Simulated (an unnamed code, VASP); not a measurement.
**One calculation of Fe, two programs**

```xyz
1
Lattice="-1.3790 1.3790 1.3790 1.3790 -1.3790 1.3790 1.3790 1.3790 -1.3790" Properties=species:S:1:pos:R:3 pbc="T T T"
Fe    0.0000    0.0000    0.0000
```

Alike in both runs: task single point; functional PBE; k mesh 22 × 22 × 22; occupations gaussian, width 0.05 eV; no spin polarisation.

|  | VASP | unnamed code |
| --- | --- | --- |
| version | VASP 6.6.1 | unnamed code |
| potentials or method | VASP PAW PBE potentials, release 64 (Fe) | scalar-relativistic, plane waves, PAW |
| plane-wave cutoff (eV) | 520 | 420 |
| valence electrons in the cell | 8 | 16 |

```csv
,VASP,unnamed code,unnamed code less VASP
gap on the k mesh at the Fermi level (eV),none,none,-
pressure (GPa),-0.5,0.0,+0.45
```

A gap of «none» marks a metal or a gap that the smearing closes. The functional is the same, so the differences come from potentials, cutoffs and numerics. The two sets of potentials don't hold the same shells in valence.

Caveats: the run has no spin polarisation. Spin polarisation is off, so any magnetic state and its effect on volume and gap are missing.

How long it took:

- unnamed code: 2.3 s of wall time on 1 thread of an Intel Xeon at 2.7 GHz, started by `dft run input.yaml --threads 1 --pin off --max-ram 2560MiB --backend cpu --events-out ev --progress --plain --runs-dir out`.

Each run was timed once on a host shared with other jobs, which can slow it. A run may also have computed things that aren't shown. The unnamed code was a development build.
